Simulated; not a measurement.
**Na2S: the effect of functional**

Na2S:

```
S Na
1.0
     0.00000    3.33770    3.33770
     3.33770    0.00000    3.33770
     3.33770    3.33770    0.00000
S Na
1 2
Cartesian
  0.0000 0.0000 0.0000
  5.0066 5.0066 5.0066
  1.6689 1.6689 1.6689
```

The cell isn't the ideal one: volume scaled by 1.06.

Alike in all runs:

* Program: an electronic-structure code
* Task: single point
* Potentials or basis: all-electron LAPW, scalar-relativistic
* Basis error allowed: 0.002 eV/atom
* k mesh: 7 × 7 × 7
* Occupations: fermi-dirac, width 0.05 eV
* Spin: no spin polarisation

**Question.** One run gave: gap on the mesh 2.84 eV; pressure -2.0 GPa. Which functional did it use?
A. LDA
B. r2SCAN
C. PBEsol

**Answer.** B.

| functional | cutoff | gap on the mesh (eV) | pressure (GPa) |
| --- | --- | --- | --- |
| LDA | 138 eV (chosen from the basis error) | 2.06 | -3.4 |
| PBEsol | 137 eV (chosen from the basis error) | 2.18 | -2.0 |
| r2SCAN | 138 eV (chosen from the basis error) | 2.84 | -2.0 |

Runs at the PBE level aren't shown here.

Wall-clock times with 3 atoms in the input: LDA single point, 1.8 s; PBEsol single point, 1.8 s; r2SCAN single point, 2.5 s. They ran on 2 threads of Arm Neoverse V1. Each time covers all that its run computed. The hosts were shared, so the times are rough. The program was a development build.
